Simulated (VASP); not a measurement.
Set up this calculation in VASP 6.6.1, as the native input.

```yaml
Task: single point
Functional: PBE
Potentials_or_basis: VASP PAW PBE potentials, release 64 (Zn, Cd, S)
Cutoff: 520 eV
k_mesh: 4 × 4 × 4
Occupations: gaussian, width 0.1 eV
Spin: no spin polarisation
Dipole_correction: no
Further_INCAR_settings: ALGO = Normal; EDIFF = 1e-06; NBANDS = 46
```

The structure of Zn3CdS4 lies in POSCAR:

```
Zn3CdS4
1.0
    5.5110120200      0.0000000000      0.0000000000
    0.0000000000      5.5110120200      0.0000000000
    0.0000000000      0.0000000000      5.5110120200
Zn Cd S
3 1 4
Direct
    0.0000000000      0.5000000000      0.5000000000
    0.5000000000      0.0000000000      0.5000000000
    0.5000000000      0.5000000000      0.0000000000
    0.0000000000      0.0000000000      0.0000000000
    0.2626801900      0.2626801900      0.2626801900
    0.7373198100      0.7373198100      0.2626801900
    0.2626801900      0.7373198100      0.7373198100
    0.7373198100      0.2626801900      0.7373198100
```

The cell comes from a database or a generator and needn't be the stable form of this composition.

The input as run:

INCAR

```
PREC = Accurate
ENCUT = 520
EDIFF = 1E-6
ISMEAR = 0
SIGMA = 0.1
LREAL = False
LASPH = True
NELM = 100
ALGO = Normal
ISIF = 2
LWAVE = False
LCHARG = True
GGA = PE
LELF = True
LVHAR = True
NBANDS = 46
```

KPOINTS

```
Automatic mesh
0
Gamma
  4 4 4
```

Potentials or basis: VASP PAW PBE potentials, release 64 (Zn, Cd, S).

The run is started by

```bash
$ cat potpaw_PBE.64/Zn/POTCAR potpaw_PBE.64/Cd/POTCAR potpaw_PBE.64/S/POTCAR > POTCAR
$ mpirun -np 1 vasp_std > vasp.out
```

It gave:

```json
{"Pressure": "2.2 GPa", "Largest force": "0.012 eV/Å", "Band gap on the k mesh": "1.79 eV, direct"}
```

Run time: 44 s on 1 thread of Intel(R) Xeon(R) 6975P-C (Granite Rapids), with other jobs on the host, peak memory 0.28 GiB.
